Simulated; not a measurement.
The system is CuCl2.

```
Cu Cl
1.0
    -2.25486    2.25486    6.85990
     2.25486   -2.25486    6.85990
     2.25486    2.25486   -6.85990
Cu Cl
1 2
Direct
  0.00000 0.00000 0.00000
  0.00000 0.50000 0.50000
  0.50000 0.00000 0.50000
```

Measurements of this composition are mostly on another form, of space group No. 12.

| Quantity | Value |
| --- | --- |
| Program | unnamed code |
| Task | single point |
| Functional | PBE |
| Potentials or basis | built-in PAW |
| Cutoff | 420 eV (not typed: the program's choice for these potentials) |
| k mesh | 8 × 8 × 8 |
| Occupations | fermi-dirac, width 0.05 eV |
| Spin | no spin polarisation |

On this cell: pressure 0.3 GPa; largest force under 0.003 eV/Å; band gap on the k mesh none (metal or under the smearing width).

The same run follows on a disturbed copy (atoms moved at random, drawn with an rms of 0.05 Å):

```
Cu Cl
1.0
    -2.25486    2.25486    6.85990
     2.25486   -2.25486    6.85990
     2.25486    2.25486   -6.85990
Cu Cl
1 2
Direct
  0.99872 0.00092 0.99175
  0.99851 0.50922 0.51018
  0.49498 0.00372 0.50176
```

Question: What changes?

Answer: The energy (extrapolated to zero smearing) moves by +4.9 meV/atom; pressure 0.3 GPa; largest force 0.560 eV/Å; band gap on the k mesh none (metal or under the smearing width).

Forces on the atoms (eV/Å):
```
Cu   0.485  0.044  0.037
Cl  -0.560 -0.003 -0.019
Cl   0.074 -0.040 -0.018
```

Stress tensor (GPa, compression positive):
```
 0.64 -0.01  0.04
-0.01  0.41  0.00
 0.04  0.00 -0.01
```

Caveats: an odd number of electrons without spin polarisation forces a metal; a magnetic or distorted state may lie lower; the run has no spin polarisation; semilocal functionals often make such compounds metallic where correlation or magnetic order opens a gap, which also shifts bond lengths.

Of two timed runs behind this (PBE single point; inputs of 3 atoms), the shorter needed 5.9 s of wall time and the longer 40 s, on 2 threads of Arm Neoverse V2. Launch command: `dft run input.yaml --threads 2 --pin off --max-ram 5120MiB --backend cpu --events-out ev --progress --plain --runs-dir out`. The hosts were shared, and the program was a development build.
